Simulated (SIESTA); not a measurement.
The system is W2N3.

```
CELL_PARAMETERS angstrom
2.50168 -4.30584 0.00000
2.50168 4.30584 0.00000
-1.68469 0.00000 5.08048
ATOMIC_POSITIONS crystal
W 0.50816 0.50816 0.52139
W 0.66931 0.00638 0.00907
W 0.32251 0.32251 0.98429
W 0.00638 0.66931 0.00907
N 0.73587 0.41956 0.25056
N 0.09633 0.09633 0.25293
N 0.41956 0.73587 0.25056
N 0.58802 0.25501 0.74713
N 0.25501 0.58802 0.74713
N 0.90619 0.90619 0.74986
```

The cell comes from a database or a generator and needn't be the stable form of this composition.

* Program: SIESTA 5.4.2
* Task: single point
* Functional: PBE
* Potentials or basis: PseudoDojo 0.4 standard (PBE files)
* Basis: DZP (energy shift 0.003 Ry; two zetas on semicore shells)
* Grid cutoff: 800 Ry
* Energy shift: 0.003 Ry
* k mesh: 7 × 7 × 5
* Occupations: fermi-dirac, width 0.05 eV
* Spin: no spin polarisation

On this cell: pressure 12.5 GPa; largest force 0.841 eV/Å; band gap on the k mesh none (metal or under the smearing width).

The same run follows on a disturbed copy (atoms moved at random, drawn with an rms of 0.05 Å):

```
W N
1.0
     2.50168   -4.30584    0.00000
     2.50168    4.30584    0.00000
    -1.68469    0.00000    5.08048
W N
4 6
Cartesian
  1.6480 -0.0048 2.6264
  1.6851 -2.8276 0.0654
  -0.0322 -0.0089 4.9950
  1.6399 2.8970 -0.0089
  2.4694 -1.3786 1.2802
  0.0536 0.0132 1.2859
  2.4976 1.3649 1.3079
  0.8175 -1.3938 3.8448
  0.8353 1.4280 3.7652
  3.2864 -0.0042 3.8185
```

Task: What changes?

Result: The energy (extrapolated to zero smearing) moves by +25.9 meV/atom; pressure 12.9 GPa; largest force 3.148 eV/Å; band gap on the k mesh none (metal or under the smearing width).

Forces in eV/Å, atoms in the order of the input:
```
W    0.340  0.679  0.512
W   -0.774 -1.068 -0.568
W   -0.787  1.700  0.746
W    1.699 -1.649  2.075
N    0.339  0.039  0.487
N   -0.424 -0.174  0.172
N   -0.295  0.582 -0.658
N   -0.104 -1.615 -1.940
N   -0.040  0.863  0.081
N    0.044  0.640 -0.906
```

Stress tensor (GPa, compression positive):
```
11.69 -0.16 -1.59
-0.16 13.50  0.51
-1.59  0.51 13.56
```

Caveats: short orbitals over semicore shells can move pressures by several GPa; the basis of atomic orbitals isn't converged, which shifts pressures, moduli and gaps.

Timing: two timed runs behind this (PBE single point; inputs of 10 atoms) needed 3.7 min of wall time each, on one thread of Arm Neoverse V2. Launch command of the longer: `siesta < W2N3.fdf > W2N3.out 2>&1`. The hosts were shared, so the times are rough.
